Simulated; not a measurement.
**Cu3Pt under changes of volume**

One of the cells (12.766 Å³/atom); the others are scaled copies at fixed shape and fractional positions:

```
CELL_PARAMETERS angstrom
3.71000 0.00000 0.00000
0.00000 3.71000 0.00000
0.00000 0.00000 3.71000
ATOMIC_POSITIONS crystal
Pt 0.00000 0.00000 0.00000
Cu 0.50000 0.50000 0.00000
Cu 0.50000 0.00000 0.50000
Cu 0.00000 0.50000 0.50000
```

* Program: an electronic-structure code
* Functional: r2SCAN
* Potentials or basis: built-in PAW
* Cutoff: 500 eV (not typed: the program's choice for these potentials)
* k mesh: 7 × 7 × 7
* Occupations: fermi-dirac, width 0.05 eV
* Spin: no spin polarisation

| volume (Å³/atom) | energy over the lowest point (meV/atom) | pressure (GPa) |
| --- | --- | --- |
| 12.000 | ? | ? |
| 12.256 | 3.43 | 4.3 |
| 12.511 | 0.00 | 0.1 |
| 12.766 | 2.76 | -3.5 |
| 13.022 | 10.97 | -6.7 |
| 13.277 | 23.98 | -9.6 |
| 13.532 | 41.22 | -12.0 |

Task: What does the run at 12.000 Å³/atom give?

Result: Energy over the lowest point 13.87 meV/atom; pressure 8.9 GPa.

Worked out: A Birch-Murnaghan fit of order 3 (a polynomial in V^(-2/3)) to the other rows has its minimum at 12.52 Å³/atom with B0 = V·E''(V) = 189 GPa and B' = 5.1. It gives 13.89 meV/atom at 12.000 Å³/atom, against the run's 13.87, and -dE/dV = 8.9 GPa, against 8.9.

Energies are extrapolated to zero smearing.

Caveats: the PAW data sets come from PBE, with cores solved anew for the run's functional, which leaves a small shift of forces and pressure.

Cost: 7 timed runs behind this (r2SCAN single point; inputs of 4 atoms) needed 3.5 to 4.8 s of wall time each (median 3.9 s), on 2 threads of Arm Neoverse V2. Launch command: `dft run input.yaml --threads 2 --pin off --max-ram 5632MiB --backend cpu --events-out ev --progress --plain --runs-dir out`. The hosts were shared, and the program was a development build.
